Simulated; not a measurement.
## Pa under changes of volume

One of the cells (25.441 Å³/atom); the others are scaled copies at fixed shape and fractional positions:

```xyz
2
Lattice="3.9510 0.0000 0.0000 0.0000 3.9510 0.0000 0.0000 0.0000 3.2594" Properties=species:S:1:pos:R:3 pbc="T T T"
Pa    0.0000    0.0000    0.0000
Pa    1.9755    1.9755    1.6297
```

* Program: an electronic-structure code
* Functional: LDA
* Potentials or basis: all-electron LAPW, scalar-relativistic
* Cutoff: 203 eV (chosen from the basis error)
* Basis error allowed: 0.001 eV/atom
* k mesh: 11 × 11 × 11
* Occupations: methfessel-paxton, width 0.1 eV
* Spin: no spin polarisation

```tsv
volume (Å³/atom)	energy over the lowest point (meV/atom)	pressure (GPa)
23.944	0.00	-4.5
24.443	17.03	-6.4
24.942	39.64	-8.1
25.441	?	?
25.939	99.54	-11.0
26.438	135.81	-12.2
```

Q: What does the run at 25.441 Å³/atom give?

A: Energy over the lowest point 67.31 meV/atom; pressure -9.6 GPa.

Worked out: A Birch-Murnaghan fit of order 3 (a polynomial in V^(-2/3)) to the other rows has no minimum within the range. It gives 67.36 meV/atom at 25.441 Å³/atom, against the run's 67.31, and -dE/dV = -9.6 GPa, against -9.6.

Energies are extrapolated to zero smearing.

Caveats: an open f shell can end in a state above the lowest.

Cost: 6 timed runs behind this (LDA single point; inputs of 2 atoms) took 37 to 48 s of wall time each (median 40 s), on 2 threads of Intel Xeon Platinum 8259CL (Skylake/Cascade Lake). Launch command: `dft run input.yaml --threads 2 --pin off --max-ram 6144MiB --backend cpu --events-out ev --progress --plain --runs-dir out`. The hosts were shared, and the program was a development build.
